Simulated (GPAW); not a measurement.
Write an ASE script for GPAW 26.7.0 that does the following.

| Property | Result |
| --- | --- |
| Task | single point |
| Functional | PBE |
| Potentials or basis | GPAW PAW data sets (gpaw-data 1.2.1) |
| Cutoff | 600 eV |
| Basis | pw |
| k mesh | 7 × 7 × 7 |
| Occupations | fermi-dirac, width 0.05 eV |
| Spin | no spin polarisation |
| Maxiter | 150 |

AgI:

```
I Ag
1.0
     0.00000    3.23650    3.23650
     3.23650    0.00000    3.23650
     3.23650    3.23650    0.00000
I Ag
1 1
Direct
  0.75007 0.75306 0.74668
  0.00024 0.99459 0.99111
```

The cell isn't the ideal one: atoms moved at random, drawn with an rms of 0.05 Å.

The input as run:

run.py

```python
from ase import Atoms
from ase.dft.bandgap import bandgap
from ase.io import write
from ase.units import GPa
from gpaw import GPAW, PW

atoms = Atoms(['I', 'Ag'],
              cell=[[0.0, 3.2365, 3.2365],
                    [3.2365, 0.0, 3.2365],
                    [3.2365, 3.2365, 0.0]],
              scaled_positions=[[0.750072, 0.753063, 0.746683],
                                [0.000243, -0.005409, -0.008887]],
              pbc=True)

calc = GPAW(mode=PW(600),
            xc='PBE',
            kpts={'size': (7, 7, 7), 'gamma': True},
            occupations={'name': 'fermi-dirac', 'width': 0.05},
            nbands=23,
            convergence={'density': 1e-05, 'energy': 1e-05},
            maxiter=150,
            txt='gpaw.txt')
atoms.calc = calc
energy = atoms.get_potential_energy()
forces = atoms.get_forces()
stress = atoms.get_stress()
calc.write('gs.gpw')
write('result.traj', atoms)
print(f'Energy: {energy:.6f} eV')
print('Forces (eV/A):')
print(forces.round(4))
print('Stress (GPa):', (stress / GPa).round(3))
print('Fermi level:', round(calc.get_fermi_level(), 4), 'eV')
print(f'Gap: {bandgap(calc)[0]:.4f} eV, direct: {bandgap(calc, direct=True)[0]:.4f} eV')
```

Potentials or basis: GPAW PAW data sets (gpaw-data 1.2.1), pw.

The run is started by

```sh
$ OMP_NUM_THREADS=1 python run.py
```

It gave:

```json
{
  "Pressure": "2.5 GPa",
  "Largest force": "0.165 eV/Å",
  "Band gap on the k mesh": "1.31 eV, direct"
}
```

Caveat: spin-orbit coupling is left out, which moves the levels of the heavy elements.

It took 2.3 min on 1 thread of Arm Neoverse V2, on a shared host, peak memory 0.37 GiB.
